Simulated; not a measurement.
Varying the input for MgSe

All trials start from this input:

```yaml
crystal:
  lattice:
    - [0.0, 2.9689276942, 2.9689276942]
    - [2.9689276942, 0.0, 2.9689276942]
    - [2.9689276942, 2.9689276942, 0.0]
  atoms:
    - { symbol: Mg, position: [0.0, 0.0, 0.0] }
    - { symbol: Se, position: [0.25, 0.25, 0.25] }
basis:
  ecutwfc: 420
kpoints:
  mp_grid: { grid: [4, 4, 4] }
hamiltonian:
  xc: pbe
scf:
  occupations: { method: gaussian, width: 0.1 }
output:
  forces: true
  stress: true
  eigenvalues: true
```

Command:

```bash
dft run input.yaml --threads 1 --pin off --max-ram 1331MiB --backend cpu --events-out ev --progress --plain --runs-dir out
```

The run converges in 7 SCF iterations on 8 irreducible k-points: pressure 1.48 GPa, gap on the sampled k-points 2.66 eV.

Settings here are deliberately varied, not converged. Each trial's input is given as a difference from the reference's; energies are extrapolated to zero smearing where there is one, and pressure is positive in compression.

Trial 1:

```diff
 kpoints:
-  mp_grid: { grid: [4, 4, 4] }
+  mp_grid: { grid: [4, 2, 2] }
```

The run converges in 6 SCF iterations on 6 irreducible k-points: energy 202 meV per atom above the reference, pressure 3.02 GPa, largest force 0.018 eV/Å, gap on the sampled k-points 2.62 eV. It warns that the mesh lowers the symmetry.

Trial 2 (volume scaled):

```diff
 crystal:
   lattice:
-    - [0.0, 2.9689276942, 2.9689276942]
-    - [2.9689276942, 0.0, 2.9689276942]
-    - [2.9689276942, 2.9689276942, 0.0]
+    - [0.0, 2.7341140846, 2.7341140846]
+    - [2.7341140846, 0.0, 2.7341140846]
+    - [2.7341140846, 2.7341140846, 0.0]
```

The run converges in 6 SCF iterations on 8 irreducible k-points: energy 352 meV per atom above the reference, pressure 22.00 GPa, gap on the sampled k-points 3.08 eV.

Trial 3:

```diff
 basis:
+  ecutrho_ratio: 2.5
 hamiltonian:
+  dispersion: d3bj
 scf:
+  eigensolver: { kind: davidson, full_accuracy: true }
+  max_iter: 76
```

The program refuses the input:

```text
Error: YAML parse error: error: line 11 column 18: invalid u32
```

Next try, with these keys changed back:

```diff
 basis:
-  ecutrho_ratio: 2.5
```

The run converges in 6 SCF iterations on 8 irreducible k-points: pressure -0.49 GPa, gap on the sampled k-points 2.66 eV.

Trial 4:

```diff
 crystal:
+  symmetry: { tolerance: 0.001 }
 kpoints:
-  mp_grid: { grid: [4, 4, 4] }
+  mp_grid: { grid: [4, 1, 2] }
 hamiltonian:
-  xc: pbe
+  xc: rpbe
 scf:
+  algorithm: direct_min
+  max_iter: 78
```

The run converges in 5 SCF iterations on 6 irreducible k-points: pressure 7.57 GPa, largest force 0.124 eV/Å, gap on the sampled k-points 2.78 eV. It warns that the mesh lowers the symmetry. Forces of RPBE on these PAW sets can be off by 10 %.

Trial 5:

```diff
 hamiltonian:
-  xc: pbe
+  xc: rpbe
 scf:
-  occupations: { method: gaussian, width: 0.1 }
+  occupations: { method: tetrahedron }
+  max_iter: 40
```

The run converges in 5 SCF iterations on 8 irreducible k-points: pressure 3.00 GPa, gap on the sampled k-points 2.87 eV. It warns that the printed bands weren't solved further after the SCF; that forces and stress under tetrahedra may miss the energy's slope.

Trial 6:

```diff
 kpoints:
-  mp_grid: { grid: [4, 4, 4] }
+  mp_grid: { grid: [0, 4, 4] }
 scf:
-  occupations: { method: gaussian, width: 0.1 }
+  occupations: { method: fermi }
+  max_iter: 60
```

The program refuses the input:

```text
Error: YAML parse error: error: line 16 column 26: unknown occupation method `fermi` (expected fermi_dirac | gaussian | methfessel_paxton | cold | fixed | tetrahedron | tetrahedron_uncorrected | explicit)
```

Next try, with these keys changed back:

```diff
 scf:
-  occupations: { method: fermi }
+  occupations: { method: gaussian, width: 0.1 }
```

The program refuses the input:

```text
Error: invalid value for `kpoints.mp_grid.grid`: each dimension must be in 1..=255
```

Trial 7:

```diff
 basis:
+  precision: f64
 hamiltonian:
+  dispersion: d4
```

The run converges in 7 SCF iterations on 8 irreducible k-points: pressure -0.14 GPa, gap on the sampled k-points 2.66 eV.

Trial 8:

```diff
 kpoints:
-  mp_grid: { grid: [4, 4, 4] }
+  mp_grid: { grid: [2, 2, 2], shift: [0.5, 0.5, 0.5] }
 hamiltonian:
+  dispersion: d4
 scf:
+  max_iter: 1
```

It warns that the mesh lowers the symmetry. The run stops unconverged after 1 SCF iterations:

```text
Error: did not converge after 1 iterations: dr2 = 1.43e-2 (threshold 1.00e-7), under the density mixer `msr1`, which `scf.mixing.algorithm: auto` chose by the deck's other keys (type `scf.mixing.algorithm: msr1` to keep it); raise `scf.max_iter`, which need not help a stalled SCF …
```

Next try, with these keys changed back:

```diff
 scf:
-  max_iter: 1
+  max_iter: 53
```

The run converges in 6 SCF iterations on 2 irreducible k-points: pressure -0.13 GPa, largest force 0.035 eV/Å, gap on the sampled k-points 4.42 eV. It warns that the mesh lowers the symmetry.

Trial 9:

```diff
 crystal:
   lattice:
-    - [0.0, 2.9689276942, 2.9689276942]
-    - [2.9689276942, 0.0, 2.9689276942]
-    - [2.9689276942, 2.9689276942, 0.0]
+    - [0.0, 2.9689276942, 2.9689276942]
+    - [2.9689276942, 0.0, 2.9689276942]
+    - [2.9689276942, 2.9689276942, 5.9378553884]
 hamiltonian:
-  xc: pbe
+  xc: rpbe
 scf:
-  occupations: { method: gaussian, width: 0.1 }
+  occupations: { method: methfessel_paxton, width: 1.1 }
+  max_iter: 98
```

The program refuses the input:

```text
Error: invalid value for `crystal.lattice`: the lattice is degenerate (Ω = 0 Å³): its volume is under 1e-10 Å³
```

Next try, with these keys changed back:

```diff
 crystal:
   lattice:
-    - [0.0, 2.9689276942, 2.9689276942]
-    - [2.9689276942, 0.0, 2.9689276942]
-    - [2.9689276942, 2.9689276942, 5.9378553884]
+    - [0.0, 2.9689276942, 2.9689276942]
+    - [2.9689276942, 0.0, 2.9689276942]
+    - [2.9689276942, 2.9689276942, 0.0]
```

The run converges in 5 SCF iterations on 8 irreducible k-points: pressure 2.99 GPa.

Trial 10:

```diff
 basis:
+  ecutrho_ratio: 6
 kpoints:
-  mp_grid: { grid: [4, 4, 4] }
+  mp_grid: { grid: [2, 2, 2] }
 hamiltonian:
-  xc: pbe
+  xc: rpbe
 scf:
-  occupations: { method: gaussian, width: 0.1 }
+  occupations: { method: tetrahedron_uncorrected }
+  n_extra_bands: 3
+  convergence: { dr2_threshold: "1e-13 eV" }
 output:
+  dos: { method: smearing }
```

The run converges in 10 SCF iterations on 3 irreducible k-points: pressure 6.04 GPa, gap on the sampled k-points 2.86 eV. It warns that the printed bands weren't solved further after the SCF.